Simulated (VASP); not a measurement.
A run of VASP 6.6.1:

File INCAR:

```
SYSTEM = Ta2C
PREC = Accurate ; ENCUT = 450
EDIFF = 1E-6 ; ISMEAR = 0
SIGMA = 0.02 ; LREAL = .FALSE.
LASPH = .TRUE. ; NELM = 80
ALGO = Normal ; ISIF = 2
LWAVE = .FALSE. ; LCHARG = .FALSE.
GGA = PE ; NBANDS = 22
```

KPOINTS

```
regular mesh
0
G
  4 4 2
  0 0 0
```

POSCAR

```
Ta2C
1.0
    3.1059000000      0.0000000000      0.0000000000
   -1.5529500000      2.6897883016      0.0000000000
    0.0000000000      0.0000000000      4.9464000000
Ta C
2 1
Direct
    0.6666666667      0.3333333333      0.7479900000
    0.3333333333      0.6666666667      0.2520100000
    0.0000000000      0.0000000000      0.0000000000
```

Potentials or basis: VASP PAW PBE potentials, release 64 (Ta_sv_GW, C_GW).

Command:

```bash
$ cat potpaw_PBE.64/Ta_sv_GW/POTCAR potpaw_PBE.64/C_GW/POTCAR > POTCAR
$ mpirun -np 1 vasp_std > vasp.out
```

Hardware: 1 thread of Intel(R) Xeon(R) Platinum 8488C (Sapphire Rapids), on a shared host.

How long does it take, and how much memory?

Wall time 9.7 s on 1 thread of Intel(R) Xeon(R) Platinum 8488C (Sapphire Rapids) (shared host), peak memory 0.15 GiB. Counts: scf iterations 13, k points 8.
